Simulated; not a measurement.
Crystal: BaLiF3.

```xyz
5
Lattice="3.9886 0.0000 0.0000 0.0000 3.9886 0.0000 0.0000 0.0000 3.9886" Properties=species:S:1:pos:R:3 pbc="T T T"
Ba    0.0000    0.0000    0.0000
F     1.9943    0.0000    1.9943
F     1.9943    1.9943    0.0000
F     0.0000    1.9943    1.9943
Li    1.9943    1.9943    1.9943
```

The cell comes from a database or a generator and needn't be the stable form of this composition.

```yaml
Program: an electronic-structure code
Task: relaxation of cell and atoms
Functional: PBEsol
Dispersion: D3(BJ)-ATM
Potentials_or_basis: built-in PAW
Cutoff: "420 eV (not typed: the program's choice for these potentials)"
k_mesh: 7 × 7 × 7
Occupations: fermi-dirac, width 0.05 eV
Spin: no spin polarisation
```

At the start: volume 12.69 Å³/atom.

How do energy, volume and symmetry change on relaxing?

It ends after 5 steps and the volume is 12.09 Å³/atom (-4.7 %); space group Pm-3m (No. 221, to 0.05 Å).

Step by step:
| step | energy change (eV) | largest force (eV/Å) | volume (Å³) |
| --- | --- | --- | --- |
| 1 | 0.0000 | 0.0000 | 63.45 |
| 2 | -0.0431 | 0.0000 | 60.72 |
| 3 | -0.0347 | 0.0000 | 60.72 |
| 4 | -0.0360 | 0.0000 | 60.47 |
| 5 | -0.0353 | 0.0000 | 60.47 |

Final structure:
```
CELL_PARAMETERS angstrom
3.92510 0.00000 0.00000
0.00000 3.92510 0.00000
0.00000 0.00000 3.92510
ATOMIC_POSITIONS crystal
Ba 0.00000 0.00000 0.00000
F 0.50000 0.00000 0.50000
F 0.50000 0.50000 0.00000
F 0.00000 0.50000 0.50000
Li 0.50000 0.50000 0.50000
```

Caveat: the plane-wave basis is chosen anew once the cell has moved, so the energies of steps on either side of that aren't comparable; the pressure holds a Pulay correction of +0.6 GPa for the finite cutoff; the PAW data sets come from PBE, with cores solved anew for the run's functional, which leaves a small shift of forces and pressure.

The run behind this (5 atoms in its input) took 5.7 s of wall time on 2 threads of Intel Xeon Platinum 8488C (Sapphire Rapids), with a peak memory of 0.43 GiB. The command was `dft run input.yaml --threads 2 --pin off --max-ram 5632MiB --backend cpu --events-out ev --progress --plain --runs-dir out`. The host was shared, so the time is rough. The program was a development build.
